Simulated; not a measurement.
Crystal: ScF3.

```
Sc F
1.0
     4.01245    0.00000    0.00000
     0.00000    4.01245    0.00000
     0.00000    0.00000    4.01245
Sc F
1 3
Direct
  0.00000 0.00000 0.00000
  0.00000 0.00000 0.50000
  0.00000 0.50000 0.00000
  0.50000 0.00000 0.00000
```

* Program: an electronic-structure code
* Task: relaxation of cell and atoms
* Functional: B3LYP
* Potentials or basis: built-in PAW
* Cutoff: 420 eV (not typed: the program's choice for these potentials)
* k mesh: 4 × 4 × 4
* Occupations: fermi-dirac, width 0.05 eV
* Spin: no spin polarisation

At the start: volume 16.15 Å³/atom.

Question: Where does the relaxation end?

Answer: It ends after 6 steps and the volume is 16.66 Å³/atom (+3.2 %); space group Pm-3m (No. 221, to 0.05 Å).

Step by step:
```csv
step,energy change (eV),largest force (eV/Å),volume (Å³)
1,0.0000,0.0000,64.60
2,-0.0134,0.0000,65.98
3,-0.0135,0.0000,66.48
4,-0.0195,0.0000,66.48
5,-0.0192,0.0000,66.64
6,-0.0202,0.0000,66.64
```

Final structure:
```yaml
crystal:
  lattice:
    - [4.05420, 0.00000, 0.00000]
    - [0.00000, 4.05420, 0.00000]
    - [0.00000, 0.00000, 4.05420]
  atoms:
    - { symbol: Sc, position: [0.00000, 0.00000, 0.00000] }
    - { symbol: F, position: [0.00000, 0.00000, 0.50000] }
    - { symbol: F, position: [0.00000, 0.50000, 0.00000] }
    - { symbol: F, position: [0.50000, 0.00000, 0.00000] }
```

Caveat: the plane-wave basis is chosen anew once the cell has moved, so the energies of steps on either side of that aren't comparable; the pressure holds a Pulay correction of +0.4 GPa for the finite cutoff; the PAW data sets come from PBE, with cores solved anew for the run's functional, which leaves a small shift of forces and pressure.

Time and hardware: the B3LYP cell relaxation behind this (4 atoms in its input) took 63 s (wall time) on 2 threads of Arm Neoverse V1, with a peak memory of 0.93 GiB. The command was `dft run input.yaml --threads 2 --pin off --max-ram 5632MiB --backend cpu --events-out ev --progress --plain --runs-dir out`. The host was shared, so the time is rough. The program was a development build.
